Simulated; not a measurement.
**A point defect in CdTe**

Theory: DFT r2SCAN, scalar-relativistic, plane waves, PAW. (500 eV cutoff, 2×2×2 k-mesh, shifted by half a step, Gaussian smearing of 0.01 eV, collinear spin in charge 0 alone)

Host crystal, relaxed:

```
Cd Te
1.0
     0.00000    3.27885    3.27885
     3.27885    0.00000    3.27885
     3.27885    3.27885    0.00000
Cd Te
1 1
Direct
  0.00000 0.00000 0.00000
  0.75000 0.75000 0.75000
```

Supercell of 32 atoms, rows in host cell vectors: 1 1 -3; -3 1 1; 1 1 1. Atoms relax at the host's cell from a start displaced at random by 0.06 Å near the defect, so other minima may exist. The cell is small, so energies carry finite-size errors of tenths of an eV. The host's Kohn–Sham gap is 1.17 eV. Atoms are taken from and returned to the elements' standard states. Charged cells are corrected for image charges with the computed static dielectric tensor (mean 10.7) and aligned with the host's potential at far atoms (alignment terms reach 0.01 eV; the program doubts the alignment in some charges, where it is up to 0.01 eV). No band-filling term is added, and the Fermi level counts from the host's valence band top.

With moments and this functional the run may sit in a state above the lowest one. Spin-orbit coupling is left out, which matters for the bands and energies of heavy elements.

The defect is a foreign atom on a Cd site at (0.000, 0.000, 0.000) of the host cell.

| charge | E_f at the valence band top (eV) | over the neutral state (eV) | moment (μB) | largest move (Å) | atoms near the site |
| --- | --- | --- | --- | --- | --- |
| 0 | 1.96 | 0.00 | 1.00 | 0.09 | 4 Te at 2.75 Å |
| -1 | 2.21 | 0.25 | 0.00 | 0.09 | 1 Te at 2.75 Å, 3 Te at 2.76 Å |

Among the charges computed the stable one is 0 at the valence band top, changing to -1 at 0.25 eV. In charge 0 the cell has partly filled bands: a level of the defect may be part filled, the carrier may sit in the host's bands, or levels may cross between the k points, so transitions that involve it are doubtful.

Question: Which element is it? Judge by the nearest distance in charge 0 and covalent radii.
A. C
B. Au
C. Ca
D. Na
E. P

Answer: B. The nearest neighbour is Te at 2.75 Å, and the summed covalent radii with Te are 2.74 Å for Au, 2.14 Å for C, 3.14 Å for Ca, 3.04 Å for Na, 2.45 Å for P, so Au fits best. Bonds can miss such sums by a tenth of an ångström or more.

Cost: 3 runs of about 2.1 core-hours in all, on Intel Xeon Platinum 8259CL (Skylake/Cascade Lake) (shared hosts).